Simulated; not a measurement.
# Relaxing CsPbF$_{3}$

Theory: DFT PBE, scalar-relativistic, plane waves, PAW. Settings: 420 eV cutoff, 6×6×6 k-mesh, Gaussian smearing of 0.02 eV, no spin polarisation.

What was changed: uniaxial strain along c, with a, b and atoms relaxed: -3.0 %.

Spin–orbit coupling is left out, which can shift energies with elements as heavy as these.

Command:

```bash
dft run input.yaml --threads 1 --pin off --max-ram 2560MiB --backend cpu --events-out ev --progress --plain --runs-dir out
```

Input:

```yaml
crystal:
  lattice:
    - [4.942178688, 0.0, 0.0]
    - [0.0, 4.942178688, 0.0]
    - [0.0, 0.0, 4.7582266276]
  atoms:
    - { symbol: Cs, position: [0.5, 0.5, 0.5] }
    - { symbol: Pb, position: [0.0, 0.0, 0.0] }
    - { symbol: F, position: [0.5, 0.0, 0.0] }
    - { symbol: F, position: [0.0, 0.5, 0.0] }
    - { symbol: F, position: [0.0, 0.0, 0.5] }
basis:
  ecutwfc: 420
kpoints:
  mp_grid: { grid: [6, 6, 6] }
hamiltonian:
  xc: pbe
scf:
  occupations: { method: gaussian, width: 0.02 }
output:
  forces: true
  stress: true
  eigenvalues: true
relax:
  adjacent_minimum: "off"
  f_tol: 0.008
  max_steps: 40
  cell: { stress_tol: 0.015, fix: [c, angles] }
```

F is the free energy. Steps run on the plane waves of an earlier cell, but the last one, and at times one on the way, on a freshly chosen basis, so a repeated geometry can differ a little in energy. The held parts of the cell keep their stress, so P needn't end at zero.

Steps:

| step | F − F(1) (eV) | largest force component (eV/Å) | V (Å³/atom) | P (GPa) |
| --- | --- | --- | --- | --- |
| 1 | 0.0000 | 0.000 | 23.244 | 0.76 |
| 2 | -0.0007 | 0.000 | 23.178 | 0.88 |
| 3 | -0.0006 | 0.000 | 23.188 | 0.86 |
| 4 | -0.0002 | 0.000 | 23.188 | 0.85 |

Relaxed structure:

```
CELL_PARAMETERS angstrom
4.93626 0.00000 0.00000
0.00000 4.93626 0.00000
0.00000 0.00000 4.75823
ATOMIC_POSITIONS crystal
Cs 0.50000 0.50000 0.50000
Pb 0.00000 0.00000 0.00000
F 0.50000 0.00000 0.00000
F 0.00000 0.50000 0.00000
F 0.00000 0.00000 0.50000
```

It takes space group P4/mmm (No. 123, tetragonal). Conventional cell: a = 4.936 Å, b = 4.936 Å, c = 4.758 Å, α = 90.00°, β = 90.00°, γ = 90.00°. Cs (site symmetry 4/mmm) has 12 F at 3.43 to 3.49 Å as nearest neighbours. Pb (site symmetry 4/mmm) is surrounded by 6 F at 2.38 to 2.47 Å. F (site symmetry mmm) has 2 Pb at 2.47 Å as nearest neighbours. Around F (site symmetry 4/mmm) lie 2 Pb at 2.38 Å.

The run converged. It took 30 s on 1 thread of AMD EPYC 7R43 64-Core Processor (Zen 3), with other jobs on the host, peak memory 0.49 GiB.